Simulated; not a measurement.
## CuCl2: the effect of target pressure

CuCl2:

```
CELL_PARAMETERS angstrom
4.52065 0.00000 0.00000
0.00000 4.52065 0.00000
0.00000 0.00000 4.31771
ATOMIC_POSITIONS crystal
Cu 0.00000 0.00000 0.00000
Cl 0.00000 0.50000 0.00000
Cl 0.50000 0.00000 0.00000
```

Measurements of this composition are mostly on another form, of space group No. 12.

Alike in all runs:

```yaml
Program: an electronic-structure code
Task: relaxation of cell and atoms
Functional: PBEsol
Potentials_or_basis: all-electron LAPW, scalar-relativistic
Basis_error_allowed: 0.002 eV/atom
k_mesh: 6 × 6 × 6
Occupations: fermi-dirac, width 0.05 eV
Spin: no spin polarisation
```

Each run relaxes the cell or the atoms first.

Question: One run gave: relaxed volume 18.03 Å³/atom. Which target pressure did it use?
A. 20 GPa
B. 5 GPa
C. 30 GPa
D. 10 GPa
E. 0 GPa

Answer: D.

| target pressure | relaxed volume (Å³/atom) |
| --- | --- |
| 0 GPa | 30.65 |
| 5 GPa | 19.39 |
| 10 GPa | 18.03 |
| 20 GPa | 16.26 |
| 30 GPa | 15.26 |

Caveats: this functional lacks dispersion, which binds the layers, so the pressure and a relaxed spacing across them are unreliable; the run has no spin polarisation; the volume moved by over 15 % (some runs); an odd number of electrons without spin polarisation forces a metal (some runs); a magnetic or distorted state may lie lower (some runs).

Timing: 5 timed runs behind this (PBEsol cell relaxation; inputs of 3 atoms) took 85 s to 2.9 min of wall time each (median 2 min), on 2 threads of Arm Neoverse V2. Launch command: `dft run input.yaml --threads 2 --pin off --max-ram 8192MiB --backend cpu --events-out ev --progress --plain --runs-dir out`. The hosts were shared, so the times are rough. The program was a development build.
